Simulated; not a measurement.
What does the program print for the nuclei with this input?

The cell is a computed structure from the Materials Project (it need not be an observed phase), taken as it stands.

```yaml
crystal:
  lattice:
    - [-3.3875855465, 3.3875855465, 3.3875855465]
    - [3.3875855465, -3.3875855465, 3.3875855465]
    - [3.3875855465, 3.3875855465, -3.3875855465]
  atoms:
    - { symbol: Zr, position: [0.875, 0.125, 0.75] }
    - { symbol: Zr, position: [0.375, 0.25, 0.625] }
    - { symbol: Zr, position: [0.125, 0.75, 0.875] }
    - { symbol: Zr, position: [0.75, 0.875, 0.125] }
    - { symbol: Zr, position: [0.25, 0.625, 0.375] }
    - { symbol: Zr, position: [0.625, 0.375, 0.25] }
    - { symbol: "N", position: [0.63032569, 0.63032569, 0.63032569] }
    - { symbol: "N", position: [0.5, 0.0, 0.36967431] }
    - { symbol: "N", position: [0.0, 0.36967431, 0.5] }
    - { symbol: "N", position: [0.36967431, 0.5, 0.0] }
    - { symbol: "N", position: [0.0, 0.86967431, 0.5] }
    - { symbol: "N", position: [0.86967431, 0.5, 0.0] }
    - { symbol: "N", position: [0.13032569, 0.13032569, 0.13032569] }
    - { symbol: "N", position: [0.5, 0.0, 0.86967431] }
kpoints:
  mp_grid: { grid: [6, 6, 6] }
scf:
  occupations: { method: fermi_dirac, width: 0.02 }
hamiltonian:
  xc: r2scan
  pseudopotentials: { kind: paw, frozen_core: stored }
output:
  forces: true
  stress: true
  populations: true
  efg: { quadrupole_moments_barn: { Zr: -0.176, "N": 0.02044 } }
  write_density: true
  write_potential: true
  elf: true
  volumetric_format: npy
```

```sh
dft run input.yaml --threads 1 --pin off --max-ram 3072MiB --backend cpu --events-out ev --progress --plain --runs-dir out
```

Of the output, the block on the nuclei alone is shown; the set-up, the SCF iterations, energies, forces and stress are cut. One atom of each set with nearly equal values is shown.

```
--- PAW observables at the nuclei: V_zz in 10²¹ V/m², potentials from the cell's mean, atoms counted from 1 ---
  atom   1  Zr V_zz =   +12.427141   η = 0.0000   by run symmetry: allowed   C_q = -52.8857 MHz
            electrostatic potential = -5929.662579 V   contact ρ = none
  atom   7  N  V_zz =    +0.817748   η = 0.0000   by run symmetry: allowed   C_q = +0.4042 MHz
            electrostatic potential = -524.045989 V   contact ρ = none
```

Hardware: 1 thread of AMD EPYC 9R45 (Zen 5) (x86_64; 16 cores open to the job, memory cap 3.0 GiB, no GPU), a shared host with a load of 0.2 a core. Wall time 12 s, CPU time 12 s, peak memory 0.81 GiB.

Without spin–orbit coupling (the program notes it for Zr) the gradients can shift by some per cent, and by up to a factor of two, as the program warns.
